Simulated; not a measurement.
# Ti2O (P-3m1): relaxation of cell and atoms with PBE+D3(BJ)

Aim: the relaxation of cell and atoms of Ti2O with PBE+D3(BJ).

All numbers are computed with an electronic-structure code; they aren't measurements. Logs are shortened: lines on timing, memory, paths and dates and some standing lists are left out, and cuts for length are marked.

### Step 1. The crystal as given

The structure is trigonal, space group P-3m1 (No. 164). The conventional cell has a = 2.919 Å, b = 2.919 Å, c = 4.713 Å, α = 90.00°, β = 90.00°, γ = 120.00°. Around Ti (site symmetry 3m) lie 3 O at 2.14 Å. O (site symmetry -3m) has 6 Ti at 2.14 Å as nearest neighbours.

### Step 2. Relaxation of cell and atoms, PBE+D3(BJ), collinear spin, random start

input.yaml

```yaml
crystal:
  lattice:
    - [2.9194, 0.0, 0.0]
    - [-1.4597, 2.5282745638, 0.0]
    - [0.0, 0.0, 4.713]
  atoms:
    - { symbol: Ti, position: [0.3333333333, 0.6666666667, 0.72126], spin: 1.0 }
    - { symbol: Ti, position: [0.6666666667, 0.3333333333, 0.27874], spin: -0.29 }
    - { symbol: O, position: [0.0, 0.0, 0.0] }
kpoints:
  mp_grid: { grid: [10, 10, 6] }
scf:
  occupations: { method: gaussian, width: 0.1 }
hamiltonian:
  xc: pbe
  dispersion: d3bj
  pseudopotentials: { kind: all_electron, lapw: { basis_error: 0.002 } }
magnetization:
  spin_polarized: true
output:
  forces: true
  stress: true
relax:
  f_tol: 0.02
  max_steps: 60
  cell: {}
```

Potentials or basis: all-electron LAPW, scalar-relativistic.

The run is started by

```sh
$ dft run input.yaml --threads 2 --pin off --max-ram 5120MiB --backend cpu --events-out ev --progress --plain --runs-dir out
```

Output:

```text
Warning: RAYON_NUM_THREADS=2 ignored (pool sized by the plan → 2); use --threads N
The last accepted step is kept in <dir> (removed where the run ends without a failure and the disk answers)
LAPW: plane waves up to 9.412 Å⁻¹, error target 2.0e-3 eV per atom; small_component_spin mean_spin; O in spheres of 0.958 Å, 8 of its electrons in bands, Dirac shells []; Ti in spheres of 1.115 Å, 18 of its electrons in bands, Dirac shells [] (how accurate: hamiltonian.pseudopotentials.lapw.basis_error, Limitations)
Engine: dft, x86_64-unknown-linux-gnu
Pseudopotentials: kind: all_electron
Pseudopotential: Ti, LAPW, valence charge 18, lapw/all_electron/scalar/gaussian/Ti, Koelling and Harmon's equation, gaussian nucleus
Pseudopotential: O, LAPW, valence charge 8, lapw/all_electron/scalar/gaussian/O, Koelling and Harmon's equation, gaussian nucleus
Functional definition: PBE
  parameter kappa = 0.804
  parameter beta = 0.06672455060314922
  exchange = pbe_x(kappa = kappa, mu = beta*pi^2/3)
  correlation = pbe_c(beta = beta)
Crystal: 3 atoms, lattice volume = 34.787 Å³
Basis set: ecut = 337.5056531773161 eV, 513 PW (Γ), exchange–correlation at level 2
Bands: 28, of which v1, the nominal top of the filled ones, is band 22 counted from 1 (21 counted from 0)
Symmetry: 6 space group operations
Space group: P3m1 (ITA 156), of the structure as read, at distance tolerance 3.3e-5 Å
Magnetic group: BNS 156.49 (UNI 1279), of the structure as read, at distance tolerance 3.3e-5 Å
k-points: 72 of 600 (time reversal used)
Non-local potential: Ti, projectors of the file, none
Non-local potential: O, projectors of the file, none
Initial density: superposition of atomic densities (chi_scale 0.1, normalization cell, long waves kept (reshape's long-wave potential 0.16 eV rms))
Starting moments: Σ|m| = 1.29 μB on 2 of 3 sites
Initial wavefunctions: plane waves of lowest kinetic energy (no species holds an atomic orbital)
Functional: x = pbe(κ = 0.804, μ = 0.2195149727645171), c = pbe(β = 0.06672455060314922)
iter 1 solved again at ethr=5.70e-3 eV; its pass at ethr=1.00e-1 eV (dr2=2.51e0 eV) is discarded
SCF iter   1: F=—  HF=-48519.635469 eV  |F-HF|=—  |Δ(HF+E_count)|=         —  Δρ=4.66e-2 (↑4.66e-2 ↓3.97e-2)  dr2=2.51e0  dr2_m=8.00e-2  M=0.153 μB ∫|m|=0.695 μB  β_m=0.30  ethr=5.70e-3  ⟨swp⟩=2.0  Hψ=25169  notcnv=0
Mixer restart at iter 1: flushing history
preconditioner: auto → Kerker (q_TF=auto, 2.837 Å⁻¹)  [metal: Δε(μ)=0.023 eV  Ē_g=9.099 eV  σ=0.100 eV  W_gap=0.13  n_scr=22 (ndim 8)  ℏωp=23.6 eV  f_vac=0.000  D(μ)=0.86/eV (n_scr^D=2)]
spin=Collinear: Kerker preconditioning applied to the charge; magnetization (m = ρ↑ − ρ↓) channel mixes plain (no charge-response kernel on spin).
SCF iter   2: F=—  HF=-48519.338384 eV  |F-HF|=—  |Δ(HF+E_count)|=   2.97e-1  Δρ=2.70e-2 (↑2.70e-2 ↓2.28e-2)  dr2=1.13e0  dr2_m=4.70e-2  M=0.123 μB ∫|m|=0.638 μB  β_m=0.38  ethr=5.70e-3  ⟨swp⟩=2.0  Hψ=12213  notcnv=0
SCF iter   3: F=—  HF=-48519.388060 eV  |F-HF|=—  |Δ(HF+E_count)|=   4.97e-2  Δρ=1.77e-2 (↑1.77e-2 ↓1.54e-2)  dr2=5.81e-1  dr2_m=2.24e-2  M=0.078 μB ∫|m|=0.524 μB  β_m=0.67  ethr=2.57e-3  ⟨swp⟩=2.0  Hψ=12989  notcnv=0
iter 4 solved again at ethr=1.25e-4 eV; its pass at ethr=1.32e-3 eV (dr2=5.50e-2 eV) is discarded
[... 87 lines left out ...]
SCF iter   3: F=-48519.432818 eV  HF=-48519.432818 eV  |F-HF|=8.29e-8  |Δ(HF+E_count)|=   4.23e-8  Δρ=2.91e-6 (↑2.91e-6 ↓2.91e-6)  dr2=2.19e-9  dr2_m=4.42e-20  M=-0.000 μB ∫|m|=0.000 μB  ethr=1.02e-11 (applied; sched 7.08e-12)  ⟨swp⟩=3.0  Hψ=12849  notcnv=0
the starting moments were not kept: the SCF closed with an absolute magnetisation of 6.7e-10 μB, where they sum to 1.29 μB in size (2 sites). That is at most 0.1 of that sum. Measured as dr2_m measures the in/out step, that magnetisation stands 4.2e-20 eV from none, at or under the dr2_threshold of 1.0e-7 eV: it is no larger than a step whose dr2_m would equal this threshold.
SCF 6 converged in 3 iterations: F = -48519.432818 eV  dr2 = 2.19e-9
relax step   6: F+E_penalty+E_count = -48519.43281814 eV  Δ(F+E_penalty+E_count) = -3.422e-6 eV  max|allowed force component| = 5.580e-3 eV/Å  Δτ_max = 0.0000 Å  P = +0.006 GPa  Ω = 35.636 Å³  stress off target by 8.41e-3 GPa  SCF on the basis re-selected at this cell (its energy is not comparable with the rows above)  (3 SCF iters)
basis re-selected at this cell: Δ(F+E_penalty+E_count) = -3.422e-6 eV, ΔP = -0.000 GPa vs the last step (what re-selecting the basis moved, after the strain that the cell walked since its last selection, with what the two solves' SCF thresholds leave and, on support functions, any second-order correction that the steps lacked; it is no measure of the basis error at this ecutwfc). This SCF's stress stands 8.41e-3 GPa from its target on what of the cell is left free (relax.cell.stress_tol is 5.00e-2 GPa) and its largest allowed force component is 5.58e-3 eV/Å (relax.f_tol is 2.00e-2 eV/Å): within both
SCF converged after 3 iterations
Magnetization: -0.0000 μB (22.0000 up, 22.0000 down)
Absolute magnetization: 0.0000 μB (∫|ρ↑−ρ↓|)
Spin contamination: 0.0000 ħ² per cell (⟨S²⟩ above its minimum at these occupations)
Per-site moments (μB) at R_I (Å): [(-2.4868995751603507e-12, 1.124233129643156), (5.1526782840483065e-11, 1.124233129643156), (1.0774359182619264e-10, 0.9653927383760753)]
Free energy (F): -48519.432818 eV
Harris-Foulkes:  -48519.432818 eV  (|F-HF|=8.29e-8)
Internal energy: -48519.427916 eV  (E = F + TS)
E sigma→0 (E₀):  -48519.430367 eV
Entropy (-TS):   -0.004903 eV (-1.634 meV/atom)
Fermi energy:    16.116294 eV
--- Per-component energies (eV) ---
  E_band       = -6291.790889
  E_kinetic    = 48967.348411
  E_xc         = -2531.755981
  E_electrostatic = -94953.543359  (all electrons and nuclei)
  E_disp       = -1.476987  (pairwise vdW)
  E_smearing   = -0.004903  (= −TS)
  E_closure    = 0.000000  (closes the sum)
  E_atoms      = -48494.145604  (free atoms, spherical and without spin; not in F)
  Σ components = -48519.432818   (vs F -48519.432818, Δ=0.00e0)
  Basis errors (estimates in eV, not in F): energy 6.7e-4 per atom: plane waves 5.9e-4 (3.4e-4 summed), levels above the bands 2.1e-68, relativity 4.6e-8, radial functions 7.7e-5, core shells 2.4e-6; eigenvalues (radial functions only) 1.6e-6; not estimated: angular momenta, meshes, grids; target (lapw.basis_error) 2.0e-3; muffin-tin radii O 0.965 Å, Ti 1.124 Å
--- Forces (eV/Å), atoms counted from 1 ---
  atom   1  Ti     0.00000000     0.00000000     0.00557962
  atom   2  Ti    -0.00000000     0.00000000    -0.00557962
  atom   3  O      0.00000000    -0.00000000     0.00000000
  max |Σ_I F_I| component: 2.34e-10 eV/Å
--- Stress (GPa, compression-positive) ---
        0.008408       0.000000      -0.000000
        0.000000       0.008408      -0.000000
       -0.000000      -0.000000       0.001391
  P = ⅓ Tr σ = 0.0061 GPa (0.061 kbar)
--- Relaxed structure (5 steps of the walk, 5 accepted, 1 SCFs on fresh bases) ---
  F+E_penalty+E_count = -48519.43281814 eV   max|allowed force component| = 5.580e-3 eV/Å   (the final SCF, on the basis selected at the relaxed cell)
  cell:  # Å, volume = 35.6362 Å³
    - [2.9402277239464767, -6.430218999666327e-33, 6.394867329509798e-18]
    - [-1.4701138619732383, 2.5463119018489486, -3.1974336647549e-18]
    - [1.0323699980827936e-17, 5.190385378070337e-33, 4.759905932186317]
  atoms:
    - { symbol: Ti, position: [0.3333333333333333, 0.6666666666666666, 0.7324363084395795] }
    - { symbol: Ti, position: [0.6666666666666665, 0.3333333333333333, 0.2675636915681033] }
    - { symbol: O, position: [-1.5895285599904667e-27, 1.03338213401213e-30, -7.682752420043619e-12] }
```

It took 4.1 min on 2 threads of Intel Xeon Platinum 8375C at 2.90GHz (Ice Lake), shared host; peak memory 0.64 GiB.

Results:

```
Free energy                            : -48519.4328 eV
Relaxed volume                         : 11.88 Å³/atom
Relaxed cell                           : a = 2.940 Å, b = 2.940 Å, c = 4.760 Å, α = 90.00°, β = 90.00°, γ = 120.00°
Space group after relaxing (to 0.05 Å) : P-3m1 (No. 164)
Energy gained by relaxing              : 22.9 meV/atom
Ionic steps                            : 6
Pressure after relaxing                : 0.0 GPa
Largest force after relaxing           : 0.006 eV/Å
Net moment                             : 0.00 μB per cell
Absolute moment                        : 0.00 μB per cell
```

Forces on the atoms (eV/Å):
```
Ti   0.000  0.000  0.006
Ti   0.000  0.000 -0.006
O    0.000  0.000  0.000
```

Step by step:
```tsv
step	energy change (eV)	largest force (eV/Å)	volume (Å³)
1	0.0000	1.1055	34.79
2	-0.0456	0.2636	36.33
3	-0.0680	0.0102	35.80
4	-0.0687	0.0187	35.62
5	-0.0687	0.0055	35.64
6	-0.0688	0.0056	35.64
```

Final structure:
```cif
data_structure
_symmetry_space_group_name_H-M 'P 1'
_symmetry_Int_Tables_number 1
_cell_length_a 2.9402
_cell_length_b 2.9402
_cell_length_c 4.7599
_cell_angle_alpha 90.000
_cell_angle_beta 90.000
_cell_angle_gamma 120.000
_cell_volume 35.64
loop_
_atom_site_label
_atom_site_type_symbol
_atom_site_fract_x
_atom_site_fract_y
_atom_site_fract_z
_atom_site_occupancy
Ti1 Ti 0.33333 0.66667 0.73244 1
Ti2 Ti 0.66667 0.33333 0.26756 1
O1 O 0.00000 0.00000 0.00000 1
```

Caveat: the starting moments weren't kept.
